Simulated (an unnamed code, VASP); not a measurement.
AgI: VASP beside the unnamed code

File INCAR:

```
PREC = Accurate
ENCUT = 520
EDIFF = 1E-6
ISMEAR = 0
SIGMA = 0.02
LREAL = False
LASPH = True
NELM = 60
ALGO = Fast
ISIF = 2
LWAVE = False
LCHARG = False
GGA = PS
NBANDS = 16
```

The input KPOINTS:

```
Automatic mesh
0
Gamma
  10 10 10
```

Contents of POSCAR:

```
AgI
1.0
    0.0000000000      3.0576454283      3.0576454283
    3.0576454283      0.0000000000      3.0576454283
    3.0576454283      3.0576454283      0.0000000000
Ag I
1 1
Direct
    0.5000000000      0.5000000000      0.5000000000
    0.0000000000      0.0000000000      0.0000000000
```

Input for the unnamed code:

```yaml
crystal:
  lattice:
    - [0.0, 3.0576454283, 3.0576454283]
    - [3.0576454283, 0.0, 3.0576454283]
    - [3.0576454283, 3.0576454283, 0.0]
  atoms:
    - { symbol: Ag, position: [0.5, 0.5, 0.5] }
    - { symbol: I, position: [0.0, 0.0, 0.0] }
basis:
  ecutwfc: 420
kpoints:
  mp_grid: { grid: [10, 10, 10] }
hamiltonian:
  xc: pbesol
scf:
  occupations: { method: gaussian, width: 0.02 }
output:
  forces: true
  stress: true
  eigenvalues: true
  populations: true
```

Alike in both runs: task single point; functional PBEsol; k mesh 10 × 10 × 10; occupations gaussian, width 0.02 eV; no spin polarisation.

|  | VASP | unnamed code |
| --- | --- | --- |
| version | VASP 6.6.1 | unnamed code |
| potentials or method | VASP PAW PBE potentials, release 64 (Ag, I) | scalar-relativistic, plane waves, PAW |
| plane-wave cutoff (eV) | 520 | 420 |
| valence electrons in the cell | 18 | 36 |

```tsv
	VASP	unnamed code	unnamed code less VASP
gap on the k mesh at the Fermi level (eV)	0.56	0.56	+0.001
least direct gap on the mesh (eV)	2.22	2.22	+0.001
pressure (GPa)	-2.6	-2.5	+0.03
```

The two sets of potentials don't hold the same shells in valence.

Caveats: the PAW data sets were made with another functional, which shifts forces and pressure a little (VASP); spin-orbit coupling is left out, which moves the levels of the heavy elements. A k mesh can miss the band edges.

Run times:

|  | VASP | unnamed code |
| --- | --- | --- |
| wall time | not given | 9 s |
| run on | 1 core | 1 thread |
| processor | AMD EPYC 9R45 (Zen 5) | not recorded |
| launch command | `mpirun -np 1 vasp_std > vasp.out` | `dft run input.yaml --threads 1 --pin off --max-ram 1331MiB --backend cpu --events-out ev --progress --plain --runs-dir out` |

Each run was timed once on a shared host, so it is rough. A run may also have computed things that aren't shown. The unnamed code was a development build.
